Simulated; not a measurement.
# ZnS: a single-point run

Aim: the field gradients at the nuclei of ZnS, from a sound single-point run.

Method: Kohn-Sham DFT, with the functional, basis and potentials that each input names.

1 further run of the same task is left out (set aside as unsound or not needed).

**1. The starting structure**

The structure is hexagonal, space group P6_3mc (No. 186). The conventional cell has a = 3.808 Å, b = 3.808 Å, c = 18.679 Å, α = 90.00°, β = 90.00°, γ = 120.00°. Around Zn (site symmetry 3m) lie 4 S at 2.33 Å. Zn (site symmetry 3m) has 4 S at 2.33 to 2.34 Å as nearest neighbours. Around S (site symmetry 3m) lie 4 Zn at 2.33 Å. S (site symmetry 3m) is surrounded by 4 Zn at 2.33 to 2.34 Å.

Structure file:

```
Zn S
1.0
     3.80796    0.00000    0.00000
    -1.90398    3.29779    0.00000
     0.00000    0.00000   18.67874
Zn S
6 6
Direct
  0.33333 0.66667 0.83326
  0.66667 0.33333 0.33326
  0.66667 0.33333 0.66686
  0.33333 0.66667 0.16686
  0.00000 0.00000 0.49994
  0.00000 0.00000 0.99994
  0.33333 0.66667 0.95812
  0.66667 0.33333 0.45812
  0.66667 0.33333 0.79171
  0.33333 0.66667 0.29171
  0.00000 0.00000 0.62511
  0.00000 0.00000 0.12511
```

**2. Running it**

The input, input.yaml:

```yaml
crystal:
  lattice:
    - [3.8079618786, 0.0, 0.0]
    - [-1.9039809393, 3.2977917235, 0.0]
    - [0.0, 0.0, 18.67874373]
  atoms:
    - { symbol: Zn, position: [0.3333333333, 0.6666666667, 0.83326482] }
    - { symbol: Zn, position: [0.6666666667, 0.3333333333, 0.33326482] }
    - { symbol: Zn, position: [0.6666666667, 0.3333333333, 0.66686373] }
    - { symbol: Zn, position: [0.3333333333, 0.6666666667, 0.16686373] }
    - { symbol: Zn, position: [0.0, 0.0, 0.49994121] }
    - { symbol: Zn, position: [0.0, 0.0, 0.99994121] }
    - { symbol: S, position: [0.3333333333, 0.6666666667, 0.95811559] }
    - { symbol: S, position: [0.6666666667, 0.3333333333, 0.45811559] }
    - { symbol: S, position: [0.6666666667, 0.3333333333, 0.79170821] }
    - { symbol: S, position: [0.3333333333, 0.6666666667, 0.29170821] }
    - { symbol: S, position: [0.0, 0.0, 0.62510743] }
    - { symbol: S, position: [0.0, 0.0, 0.12510743] }
kpoints:
  mp_grid: { grid: [8, 8, 2] }
scf:
  occupations: { method: tetrahedron_uncorrected }
hamiltonian:
  xc: pbe
  pseudopotentials: { kind: nc }
output:
  forces: true
  stress: true
  populations: true
  efg:
    quadrupole_moments_barn: { Zn: 0.122, S: -0.0694 }
    contact_densities: true
```

Run with:

```sh
$ dft run input.yaml --threads 1 --pin off --max-ram 2560MiB --backend cpu --events-out ev --progress --plain --runs-dir out
```

The log of the run:

```text
Error: output.efg without hamiltonian.pseudopotentials.kind: paw|paw_fr|all_electron or hamiltonian.pseudopotentials.kind: all_electron — the all-electron EFG reconstruction needs the PAW one-centre densities; drop the efg request, or set kind: paw (paw_fr under spin-orbit coupling) (under a functional that reads the kinetic-energy density, kind: paw is refused in some combinations and carries risks of its own in the rest: see hamiltonian.xc for the refusals and hamiltonian.pseudopotentials.kind for the risks, both in the input reference; kind: paw is refused beside gw.static_remainder)
```

It took 0.01 s on 1 thread of Arm Neoverse V1, shared host; peak memory 0.06 GiB.

**3. Reading the log**

The run ended at the input check. Its message: «output.efg without hamiltonian.pseudopotentials.kind: paw|paw_fr|all_electron or hamiltonian.pseudopotentials.kind: all_electron — the all-electron EFG reconstruction needs the PAW one-centre densities; drop the efg request ...»

The program refuses this combination of settings.

What to do: choose a set-up that the feature supports.

**4. Outcome**

| quantity | value |
| --- | --- |
| ending | refused |
| cause | not implemented for this set-up |

The run has to be repeated with the input mended.
